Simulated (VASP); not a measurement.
# HfO2 (Fm-3m) in VASP: a series of runs

The runs below take HfO2 through single point, with PBEsol, r2SCAN.

Program: VASP 6.6.1. These are calculated values, not measurements. Logs are shortened: lines on timing, memory, paths and dates and some standing lists are left out, and cuts for length are marked.

## 1. The structure

It takes space group Fm-3m (No. 225, cubic). The conventional cell has a = 5.019 Å, b = 5.019 Å, c = 5.019 Å, α = 90.00°, β = 90.00°, γ = 90.00°. Hf (site symmetry m-3m) has 8 O at 2.17 Å as nearest neighbours. O (site symmetry -43m) is surrounded by 4 Hf at 2.17 Å.

Measurements of this composition are mostly on another form, of space group No. 14.

## 2. Single point, PBEsol

Contents of INCAR:

```
PREC     = Accurate       # precision mode
ENCUT    = 520            # plane-wave cutoff, eV
EDIFF    = 1E-7           # SCF threshold, eV
ISMEAR   = 0              # smearing method
SIGMA    = 0.5            # smearing width, eV
LREAL    = False          # projectors in reciprocal space
LASPH    = True           # aspherical terms in the spheres
NELM     = 100            # most SCF steps
ALGO     = Fast           # electronic algorithm
ISIF     = 2              # what is computed and relaxed
LWAVE    = False          # write WAVECAR
LCHARG   = False          # write CHGCAR
GGA      = PS             # functional
```

Contents of KPOINTS:

```
Automatic mesh
0
Gamma
  8 8 8
```

Contents of POSCAR:

```
HfO2
1.0
    0.0000000000      2.5093900000      2.5093900000
    2.5093900000      0.0000000000      2.5093900000
    2.5093900000      2.5093900000      0.0000000000
Hf O
1 2
Direct
    0.0000000000      0.0000000000      0.0000000000
    0.7500000000      0.7500000000      0.7500000000
    0.2500000000      0.2500000000      0.2500000000
```

Potentials or basis: VASP PAW PBE potentials, release 64 (Hf_pv, O).

Launch:

```console
$ cat potpaw_PBE.64/Hf_pv/POTCAR potpaw_PBE.64/O/POTCAR > POTCAR
$ mpirun -np 1 vasp_std > vasp.out
```

OUTCAR:

```text
PREC = Accurate
   ENCUT = 520
   EDIFF = 1E-7
   ISMEAR = 0
   LREAL = False
   LASPH = True
   NELM = 100
   ISIF = 2
   GGA = PS

 ion  position               nearest neighbor table
   1  0.000  0.000  0.000-   2 2.17   2 2.17   2 2.17   2 2.17   3 2.17   3 2.17   3 2.17   3 2.17

   2  0.750  0.750  0.750-   1 2.17   1 2.17   1 2.17   1 2.17
   3  0.250  0.250  0.250-   1 2.17   1 2.17   1 2.17   1 2.17

  LATTYP: Found a face centered cubic cell.
 ALAT       =     5.0187800000

  Lattice vectors:

 A1 = (   0.0000000000,   2.5093900000,   2.5093900000)
 A2 = (   2.5093900000,   0.0000000000,   2.5093900000)
 A3 = (   2.5093900000,   2.5093900000,   0.0000000000)

Analysis of symmetry for initial positions (statically):
=====================================================================
 Subroutine PRICEL returns:
 Original cell was already a primitive cell.

 Routine SETGRP: Setting up the symmetry group for a
 face centered cubic supercell.

 Subroutine GETGRP returns: Found 48 space group operations
 (whereof 48 operations were pure point group operations)
 out of a pool of 48 trial point group operations.

The static configuration has the point symmetry O_h .

Analysis of symmetry for dynamics (positions and initial velocities):
=====================================================================
 Subroutine PRICEL returns:
 Original cell was already a primitive cell.

 Routine SETGRP: Setting up the symmetry group for a
 face centered cubic supercell.

 Subroutine GETGRP returns: Found 48 space group operations
 (whereof 48 operations were pure point group operations)
 out of a pool of 48 trial point group operations.

The dynamic configuration has the point symmetry O_h .

 Subroutine INISYM returns: Found 48 space group operations
 (whereof 48 operations are pure point group operations),
 and found     1 'primitive' translations

----------------------------------------------------------------------------------------

                                     Primitive cell

  volume of cell :      31.6034

  direct lattice vectors                    reciprocal lattice vectors
     0.000000000  2.509390000  2.509390000    -0.199251611  0.199251611  0.199251611
     2.509390000  0.000000000  2.509390000     0.199251611 -0.199251611  0.199251611
     2.509390000  2.509390000  0.000000000     0.199251611  0.199251611 -0.199251611

  length of vectors
     3.548813371  3.548813371  3.548813371     0.345113914  0.345113914  0.345113914

  position of ions in fractional coordinates (direct lattice)
     0.000000000  0.000000000  0.000000000
     0.750000000  0.750000000  0.750000000
     0.250000000  0.250000000  0.250000000

  ion indices of the primitive-cell ions
   primitive index   ion index
                 1           1
                 2           2
                 3           3

----------------------------------------------------------------------------------------

 KPOINTS: Automatic mesh

Automatic generation of k-mesh.
 Grid dimensions read from file:
 generate k-points for:    8    8    8

 Generating k-lattice:

  Cartesian coordinates                     Fractional coordinates (reciprocal lattice)
    -0.024906451  0.024906451  0.024906451     0.125000000  0.000000000  0.000000000
     0.024906451 -0.024906451  0.024906451     0.000000000  0.125000000  0.000000000
     0.024906451  0.024906451 -0.024906451     0.000000000  0.000000000  0.125000000

  Length of vectors
     0.043139239  0.043139239  0.043139239

  Shift w.r.t. Gamma in fractional coordinates (k-lattice)
     0.000000000  0.000000000  0.000000000

 Subroutine IBZKPT returns following result:
 ===========================================

 Found     29 irreducible k-points:

 Following reciprocal coordinates:
            Coordinates               Weight
  0.000000  0.000000  0.000000      1.000000
  0.125000  0.000000  0.000000      8.000000
  0.250000  0.000000  0.000000      8.000000
  0.375000  0.000000  0.000000      8.000000
  0.500000  0.000000  0.000000      4.000000
  0.125000  0.125000  0.000000      6.000000
[... 16 lines left out ...]
  0.500000  0.250000  0.125000     48.000000
 -0.375000  0.250000  0.125000     24.000000
 [... further k-points ...]
   k-points           NKPTS =     29   k-points in BZ     NKDIM =     29   number of bands    NBANDS=     15
   number of dos      NEDOS =    301   number of ions     NIONS =      3
   total plane-waves  NPLWV =  21952
   dimension x,y,z NGX =    28 NGY =   28 NGZ =   28
   dimension x,y,z NGXF=    56 NGYF=   56 NGZF=   56
   ions per type =               1   2
   NGX,Y,Z   is equivalent  to a cutoff of  13.12, 13.12, 13.12 a.u.
   NGXF,Y,Z  is equivalent  to a cutoff of  26.23, 26.23, 26.23 a.u.
 SYSTEM =  unknown system
   PREC   = accura    normal or accurate (medium, high low for compatibility)
   ISTART =      0    job   : 0-new  1-cont  2-samecut
   ICHARG =      2    charge: 1-file 2-atom 10-const
   ISPIN  =      1    spin polarized calculation?
   LNONCOLLINEAR =      F non collinear calculations
   LSORBIT =      F    spin-orbit coupling
   LASPH  =      T    aspherical Exc in radial PAW
   ENCUT  =  520.0 eV  38.22 Ry    6.18 a.u.   6.60  6.60  6.60*2*pi/ulx,y,z
   NELM   =    100;   NELMIN=  2; NELMDL= -5     # of ELM steps
   EDIFF  = 0.1E-06   stopping-criterion for ELM
   LREAL  =      F    real-space projection
   EDIFFG = 0.1E-05   stopping-criterion for IOM
   NSW    =      0    number of steps for IOM
   IBRION =     -1    ionic relax: 0-MD 1-quasi-New 2-CG
   NFREE  =      0    steps in history (QN), initial steepest desc. (CG)
   ISIF   =      2    stress and relaxation
   ISYM   =      2    0-nonsym 1-usesym 2-fastsym
   POTIM  = 0.5000    time-step for ionic-motion
   TEBEG  =    0.0;   TEEND  =   0.0 temperature during run
   PSTRESS=    0.0 pullay stress
   NELECT =      22.0000    total number of electrons
   NUPDOWN=      -1.0000    fix difference up-down
   EMIN   =  10.00;   EMAX   =-10.00  energy-range for DOS
   EFERMI =   0.00;   METHOD = LEGACY
   ISMEAR =     0;   SIGMA  =   0.50  broadening in eV -4-tet -1-fermi 0-gaus
   EFERMI_NEDOS =   21; number of points for ismear=-14 and -15
   IALGO  =     68    algorithm
   IMIX   =      4    mixing-type and parameters
     AMIX     =   0.40;   BMIX     =  1.00
     AMIX_MAG =   1.60;   BMIX_MAG =  1.00
  volume/ion in A,a.u.               =      10.53        71.09
  Fermi-wavevector in a.u.,A,eV,Ry     =   1.450900  2.741804 28.641782  2.105112
  Thomas-Fermi vector in A             =   2.568459
   LORBIT       =      0    0 simple, 1 ext, 2 COOP (PROOUT), +10 PAW based schemes
   GGA     = PS    functional components
   LHFCALC =     F    Hartree Fock is set to
   AEXX    =    0.0000 exact exchange contribution
   IVDW    =     0    specifies the selected vdW correction
   LEPSILON=     F    determine dielectric tensor
   LRPA    =     F    only Hartree local field effects (RPA)
 non-spin polarized calculation
 RMM-DIIS sequential band-by-band and
 Gauss-broadening in eV      SIGMA  =   0.50
  energy-cutoff  :      520.00
  volume of cell :       31.60
 maximum number of plane-waves:       877
 NGX is ok and might be reduce to    28
   NGX = 13   NGY = 13   NGZ = 13

 number of electron      21.9999997 magnetization

 Free energy of the ion-electron system (eV)
  ---------------------------------------------------
  ext. energy  EPLUGINS =         0.00000000
  ---------------------------------------------------
  free energy    TOTEN  =       -31.63689590 eV

  energy without entropy =      -31.63689590  energy(sigma->0) =      -31.63689590

 E-fermi :   6.2824     XC(G=0): -12.2682

 val. band max:        4.3957953507   @ k =   0.5000   0.5000   0.0000
 cond. band min:       8.1450675848   @ k =   0.5000   0.5000   0.0000
 fundamental gap:      3.7492722342
 Fermi energy:         6.2824374427

 k-point     1 :       0.0000    0.0000    0.0000
  band No.  band energies     occupation
      1     -25.0930      2.00000
      2     -25.0930      2.00000
      3     -25.0930      2.00000
      4     -14.4864      2.00000
      5     -11.2300      2.00000
      6      -1.1969      2.00000
      7      -1.1969      2.00000
      8      -1.1969      2.00000
      9       3.7643      2.00000
     10       3.7643      2.00000
     11       3.7643      2.00000
     12       8.2438      0.00000
     13       8.2438      0.00000
     14      10.2846      0.00000
     15      15.2029      0.00000

 k-point     2 :       0.1250    0.0000    0.0000
  band No.  band energies     occupation
      1     -25.1732      2.00000
      2     -25.1015      2.00000
      3     -25.1015      2.00000
      4     -14.2575      2.00000
      5     -11.4177      2.00000
      6      -1.0394      2.00000
      7      -1.0394      2.00000
      8      -0.7504      2.00000
      9       3.2954      2.00000
     10       3.4594      2.00000
     11       3.4594      2.00000
     12       8.5619      0.00000
     13       8.5619      0.00000
     14      10.8993      0.00000
     15      14.4344      0.00000

 k-point     3 :       0.2500    0.0000    0.0000
  band No.  band energies     occupation
      1     -25.3579      2.00000
      2     -25.1222      2.00000
      3     -25.1222      2.00000
      4     -13.7213      2.00000
      5     -11.7848      2.00000
      6      -0.6521      2.00000
      7      -0.6521      2.00000
      8       0.2777      2.00000
      9       2.3687      2.00000
     10       2.9156      2.00000
     11       2.9156      2.00000
     12       9.0319      0.00000
     13       9.0319      0.00000
     14      11.5044      0.00000
     15      13.8751      0.00000
[... 343 lines left out ...]
 k-point    23 :       0.5000    0.2500    0.1250
  band No.  band energies     occupation
      1     -25.4984      2.00000
      2     -25.2716      2.00000
      3     -25.1720      2.00000
      4     -12.8494      2.00000
      5     -12.2057      2.00000
      6      -0.6533      2.00000
      7      -0.0754      2.00000
      8       0.4776      2.00000
      9       2.2104      2.00000
     10       2.4860      2.00000
     11       3.4323      2.00000
     12       8.9122      0.00000
     13       9.4892      0.00000
     14      11.7949      0.00000
     15      12.7248      0.00000

 k-point    24 :      -0.3750    0.2500    0.1250
  band No.  band energies     occupation
      1     -25.5315      2.00000
      2     -25.2976      2.00000
      3     -25.1836      2.00000
      4     -12.7768      2.00000
      5     -12.1489      2.00000
      6      -0.6575      2.00000
      7      -0.2563      2.00000
      8       0.7167      2.00000
      9       2.0958      2.00000
     10       2.9807      2.00000
     11       3.1083      2.00000
     12       9.0083      0.00000
     13       9.4555      0.00000
     14      11.6378      0.00000
     15      12.7136      0.00000

 [... further k-points ...]
[... 5 lines left out ...]
  --------------------------------------------------------------------------------------
  -------------------------------------------------------------------------------------
  Total        0.0449306      0.0449306      0.0449306      0.0000000     -0.0000000      0.0000000
  in kB        2.2778125      2.2778125      2.2778125      0.0000000     -0.0000000      0.0000000
  external PRESSURE =       2.2778125 kB  Pullay stress =       0.0000000 kB

 VOLUME and BASIS-vectors are now :
 -----------------------------------------------------------------------------
  energy-cutoff  :      520.00
  volume of cell :       31.60
      direct lattice vectors                 reciprocal lattice vectors
     0.000000000  2.509390000  2.509390000    -0.199251611  0.199251611  0.199251611
     2.509390000  0.000000000  2.509390000     0.199251611 -0.199251611  0.199251611
     2.509390000  2.509390000  0.000000000     0.199251611  0.199251611 -0.199251611

 POSITION                                       TOTAL-FORCE (eV/Angst)
 -----------------------------------------------------------------------------------
      0.00000      0.00000      0.00000        -0.000000     -0.000000     -0.000000
      3.76408      3.76408      3.76408         0.000000     -0.000000     -0.000000
      1.25469      1.25469      1.25469        -0.000000      0.000000      0.000000
 -----------------------------------------------------------------------------------
    total drift:                                0.000000      0.000000      0.000000

  FREE ENERGIE OF THE ION-ELECTRON SYSTEM (eV)
  ---------------------------------------------------
  free  energy   TOTEN  =       -31.6368959010 eV

  energy  without entropy=      -31.6368958971  energy(sigma->0) =      -31.63689590
```

It took 41 s on 1 thread of Intel Xeon Platinum 8375C at 2.90GHz (Ice Lake), shared host; peak memory 0.16 GiB.

What came out:

- Free energy: -31.6369 eV
- Pressure: 0.2 GPa
- Band gap on the k mesh: 3.75 eV, direct

Levels at points of the mesh, in eV from the valence-band top:
```csv
k point,band 8,band 9,band 10,band 11,band 12,band 13,band 14,band 15
"(0.00, 0.00, 0.00)",-5.59,-0.63,-0.63,-0.63,3.85,3.85,5.89,10.81
"(0.50, 0.00, 0.00)",-3.13,-2.84,-1.89,-1.89,4.63,4.63,7.24,8.94
"(0.50, 0.50, 0.00)",-3.57,-1.60,-1.60,0.00,3.75,5.59,6.88,8.40
```

Caveat: the PAW data sets were made with another functional, which shifts forces and pressure a little; spin-orbit coupling is left out, which moves the levels of the heavy elements.

(Continued in part 2 of 2.)
